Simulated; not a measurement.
Defect calculation, host Si

Theory: DFT r2SCAN, scalar-relativistic, plane waves, PAW. Settings: 500 eV cutoff, 2×2×2 k-mesh, shifted by half a step, Gaussian smearing of 0.01 eV, collinear spin in charge +1, -1 alone.

Host crystal, relaxed:

```
Si
1.0
     0.00000    2.72185    2.72185
     2.72185    0.00000    2.72185
     2.72185    2.72185    0.00000
Si
2
Direct
  0.75000 0.75000 0.75000
  0.50000 0.50000 0.50000
```

Supercell of 32 atoms, rows in host cell vectors: 1 -3 1; 1 1 -3; 1 1 1. Atoms relax at the host's cell from a start displaced at random by 0.06 Å near the defect, so other minima may exist. The cell is small, so energies carry finite-size errors of tenths of an eV. The host's Kohn–Sham gap is 0.77 eV. Atoms are taken from and returned to the elements' standard states. Charged cells are corrected for image charges with the computed static dielectric tensor (mean 11.7) and aligned with the host's potential at far atoms (alignment terms reach 0.26 eV; the program doubts the alignment in some charges, where it is up to 0.26 eV). No band-filling term is added, and the Fermi level counts from the host's valence band top.

With moments and this functional the run may sit in a state above the lowest one. Starting moments were lost in some runs.

The defect is a foreign atom on a Si site at (0.750, 0.750, 0.750) of the host cell.

```tsv
charge	E_f at the valence band top (eV)	over the neutral state (eV)	moment (μB)	largest move (Å)	atoms near the site
+2	1.58	0.24	0.00	0.05	4 Si at 2.41 Å
+1	1.21	-0.13	0.50	0.04	4 Si at 2.39 Å
0	1.34	0.00	0.00	0.13	4 Si at 2.36 Å
-1	1.93	0.59	0.00	0.15	4 Si at 2.34 Å
```

Among the charges computed the stable one is +1 at the valence band top, changing to 0 at 0.13 eV, changing to -1 at 0.59 eV. In charge +2 the extra carrier would gain by moving to a band edge of the host, so it isn't bound in the gap. In charge 0, -1 the cell has partly filled bands: a level of the defect may be part filled, the carrier may sit in the host's bands, or levels may cross between the k points, so transitions that involve it are doubtful. Without the alignment that the program doubts, the level (0/-1) would lie at 0.85 eV, outside the gap, so these runs don't decide whether the defect changes charge there. Fractional moments come from partly filled bands of the small cell.

**Question.** Which element is it? Judge by the nearest distance in charge 0 and covalent radii.
A. Rb
B. O
C. Ta
D. Ca
E. Pd

**Answer.** E. The nearest neighbour is Si at 2.36 Å, and the summed covalent radii with Si are 2.87 Å for Ca, 1.77 Å for O, 2.50 Å for Pd, 3.31 Å for Rb, 2.81 Å for Ta, so Pd fits best. Bonds can miss such sums by a tenth of an ångström or more.

Cost: 5 runs of about 2.6 core-hours in all, on AMD EPYC (Zen 3) (shared hosts).